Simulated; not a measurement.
# TiSe2: the effect of functional

TiSe2:

```
CELL_PARAMETERS angstrom
3.51227 0.00000 0.00000
-1.75613 3.04171 0.00000
0.00000 0.00000 5.96370
ATOMIC_POSITIONS crystal
Se 0.66667 0.33333 0.74480
Se 0.33333 0.66667 0.25520
Ti 0.00000 0.00000 0.00000
```

The cell isn't the ideal one: volume scaled by 0.98.

Alike in all runs:

```yaml
Program: an electronic-structure code
Task: single point
Potentials_or_basis: all-electron LAPW, scalar-relativistic
Cutoff: 252 eV (chosen from the basis error)
Basis_error_allowed: 0.002 eV/atom
k_mesh: 9 × 9 × 5
Occupations: fermi-dirac, width 0.05 eV
Spin: no spin polarisation
```

```tsv
functional	pressure (GPa)	largest force (eV/Å)
LDA	?	?
PBEsol	-0.7	0.11
r2SCAN	2.7	0.05
```

Question: What does the run with functional LDA give?

Answer: Pressure -3.2 GPa; largest force 0.08 eV/Å.

Caveats: this functional lacks dispersion, which binds the layers, so the pressure and a relaxed spacing across them are unreliable (some runs).

Wall-clock times with 3 atoms in the input: LDA single point, 3.8 s; PBEsol single point, 4.1 s; r2SCAN single point, 4.8 s. They ran on 2 threads of AMD EPYC 9R45 (Zen 5). This isn't a like-for-like benchmark. The hosts were shared, and the program was a development build.
